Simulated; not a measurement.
Predict the output of the script below (the Python package of the program (0.2.0)).

The script, `nacn_gw.py`:
```python
'''One-shot GW for NaCN.'''

from dataclasses import dataclass
import warnings

import dft as az
import numpy as np


@dataclass
class Settings:
    k_spacing: float = 0.62
    xc: str = 'lda'
    smearing: str = 'fixed'


opts = Settings()


def main() -> None:
    warnings.simplefilter('ignore', az.DeckWarning)

    vectors = np.array([
        [-1.84283, 2.80521, 2.41487],
        [1.84283, -2.80521, 2.41487],
        [1.84283, 2.80521, -2.41487],
    ])
    structure = (
        az.Lattice.of(vectors)
        .atom('Na', (0.01142, 0.01142, 0.0))
        .atom('C', (0.61613, 0.11613, 0.5))
        .atom('N', (0.37245, 0.87245, 0.5))
    )

    setup = (
        structure.calculation()
        .kpoints(spacing=opts.k_spacing)
        .accuracy('medium')
        .scf(lower_state_search='off')
        .mixing('msr1', preconditioner='kerker')
        .functional(opts.xc)
        .basis(31 * az.Ry)
        .occupations(opts.smearing)
        .gw(empty_bands=40, screening_cutoff=120, quasiparticle_bands=('v2', 'c2'))
    )
    events = []
    result = setup.session().plan().execute(on_event=events.append, runs_dir='gw_run')
    gw = next(e['data'] for e in events if e['event'] == 'gw_qp')
    top = gw['frontier_bands']['highest_filled_band']
    for qp in gw['qp']:
        if qp['ik'] == 0:
            print('band', qp['band'], 'shift', round(qp['e_qp_ev'] - qp['eps_ks_ev'], 3), 'eV, Z =', round(qp['z'], 3))
    for key, label in (('eps_ks_ev', 'Kohn-Sham'), ('e_qp_ev', 'G0W0')):
        filled = max(qp[key] for qp in gw['qp'] if qp['band'] <= top)
        empty = min(qp[key] for qp in gw['qp'] if qp['band'] > top)
        print(f'{label} gap on the mesh: {empty - filled:.3f} eV')
    print('static dielectric eigenvalues (RPA, this mesh):', [round(e, 3) for e in gw['screening'][0]['eps_tensor_eigenvalues']])


if __name__ == '__main__':
    main()
```

```console
$ python nacn_gw.py
band 8 shift -1.395 eV, Z = 0.804
band 9 shift -1.365 eV, Z = 0.802
band 10 shift 2.511 eV, Z = 0.83
band 11 shift 2.937 eV, Z = 0.812
Kohn-Sham gap on the mesh: 5.037 eV
G0W0 gap on the mesh: 8.815 eV
static dielectric eigenvalues (RPA, this mesh): [2.005, 2.054, 2.355]
```

Notes:
- These settings explore the input space; cutoff and mesh may be short of convergence.
- The k-point mesh is coarse, and energy and stress weren't tested for convergence.
- The structure comes from a database of computed cells and needn't be a stable or known phase.
- Mesh, empty bands and screening cutoff are small, so the quasiparticle gap isn't converged, and it is read on the mesh points alone. Spin-orbit coupling is left out, which matters for heavy elements.
- It ran for 81 s on 1 thread of Arm Neoverse N1, on a shared host, peak memory 0.42 GiB.

(Lines on the test bed's own set-up are left out of the output.)
